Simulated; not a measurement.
Runs of the program on InCo3N. Symmetry: Pm-3m, No. 221, cubic system. The conventional cell has a = 3.827 Å, b = 3.827 Å, c = 3.827 Å, α = 90.00°, β = 90.00°, γ = 90.00°. In (site symmetry m-3m) has 12 Co at 2.71 Å as nearest neighbours. Co (site symmetry 4/mmm) is surrounded by 2 N at 1.91 Å. N (site symmetry m-3m) is surrounded by 6 Co at 1.91 Å. The cell comes from a database or a generator and needn't be the stable form of this composition.

```tsv
task	level	spin	cutoff (eV)	points for each segment of the path	gap on the mesh (eV)	pressure (GPa)	moment (μB)
band structure	PBEsol	collinear, ferromagnetic start	420	14	none	-6.1	2.62
band structure	r2SCAN	collinear, ferromagnetic start	500	14	none	(b)	3.35
single point	PBEsol	collinear, antiferromagnetic start	420	-	none	-6.1	2.62
density of states	PBE	collinear, antiferromagnetic start	420	-	none	3.4	2.78
single point	PBEsol	collinear, ferromagnetic start	420	-	none	-6.1	2.62
single point	PBEsol	collinear, ferrimagnetic start	420	-	none	-6.1	2.62
band structure	LDA	collinear, ferromagnetic start	420	14	none	-13.4	2.31
band structure	PBE	collinear, ferromagnetic start	420	14	none	3.4	2.78
single point	PBEsol	off	420	-	none	(a)	-
band structure	BLYP	collinear, ferromagnetic start	420	14	none	12.8	2.64
band structure	RPBE	collinear, ferromagnetic start	420	14	none	8.8	2.91
band structure	revPBE	collinear, ferromagnetic start	420	14	none	7.3	2.87
```

Alike in all rows: potentials or basis built-in PAW; cell as given; k mesh 5 × 5 × 5; smearing fermi-dirac 0.05 eV.

Task: Estimate the missing entries.

Result: (a) -8.5; (b) -0.8.

Caveats: the PAW data sets come from PBE, with cores solved anew for the run's functional, which leaves a small shift of forces and pressure (some runs); spin-orbit coupling is left out, which moves the levels of the heavy elements (some runs); the starting moments weren't kept (some runs); the magnetic or orbital state may not be the lowest (some runs).

A k mesh can miss the band edges, and the runs leave out spin-orbit coupling on In.

A gap of «none» marks a metal or a gap under the smearing width.

Timing: 12 timed runs behind this (inputs of 5 atoms) took 2.2 to 28 s of wall time each (median 11 s), on 2 threads of Arm Neoverse V1. Among them: PBEsol single point (4 runs), 2.2 to 13 s each; RPBE band structure, 11 s; PBEsol band structure, 11 s; PBE band structure, 11 s; LDA band structure, 15 s; r2SCAN band structure, 28 s. Launch command: `dft run input.yaml --threads 2 --pin off --max-ram 5632MiB --backend cpu --events-out ev --progress --plain --runs-dir out`. The times give a sense of scale, and aren't a controlled comparison. The hosts were shared with other jobs. The program was a development build.
